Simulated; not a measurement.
# SO₂ on several surfaces: where does it stick?

Plane-wave DFT, PBE+D3(BJ), scalar-relativistic PAW potentials, cutoff 420 eV, no spin-orbit coupling; no spin polarisation. One SO₂ on the relaxed slab of each surface, relaxed from 2 starts; the lowest end is kept. E_ads counts from the clean slab and the free molecule, negative is bound, no zero-point or thermal terms.

```csv
surface,area per molecule (Å²),slab thickness (Å)
"Pt (Fm-3m)(111), top plane Pt",27,4.5
"Ir (Fm-3m)(111), top plane Ir",26,4.4
"NbN (Fm-3m)(100), top plane NbN",38,4.4
```

Problem. Order the surfaces by binding, and say what becomes of the molecule.

Solution.
| surface | E_ads (eV) | ends as | lowest atom over the slab (Å) |
| --- | --- | --- | --- |
| NbN (Fm-3m)(100), top plane NbN | -3.19 | one piece | 1.73 |
| Ir (Fm-3m)(111), top plane Ir | -1.98 | one piece | 1.99 |
| Pt (Fm-3m)(111), top plane Pt | -1.55 | one piece | 1.99 |

Problem. What does that mean for selective growth or etching at 400 K?

Solution. Where it stays in one piece the residence time is τ = 10⁻¹³ s × exp(−E_ads/k_BT): NbN (Fm-3m)(100), top plane NbN 10^27 s, Ir (Fm-3m)(111), top plane Ir 10^12 s, Pt (Fm-3m)(111), top plane Pt 10^7 s. Times of over a second mean that it doesn't desorb within a process step: it stays, reacts or is displaced. The spread of 1.64 eV between the strongest and the weakest surface is 48 k_BT, which favours NbN (Fm-3m)(100), top plane NbN. Selectivity in a process also hangs on barriers, coverage, defects and the groups that really cover the surface; few starts were tried, so lower ends can exist.

Spin-orbit coupling, left out, matters for the members with heavy elements. Spin was left out for Pt (Fm-3m)(111), top plane Pt, Ir (Fm-3m)(111), top plane Ir, NbN (Fm-3m)(100), top plane NbN, where a magnetic state may lie lower. Slabs are thin, meshes coarse (errors of a tenth or two of an eV), and their faces ideal or simply closed, not reconstructed as in a reactor.

Cost: about 300 core-minutes for the runs cited, on Intel Xeon 6975P-C (Granite Rapids), Arm Neoverse V1, Arm Neoverse V2 (shared hosts).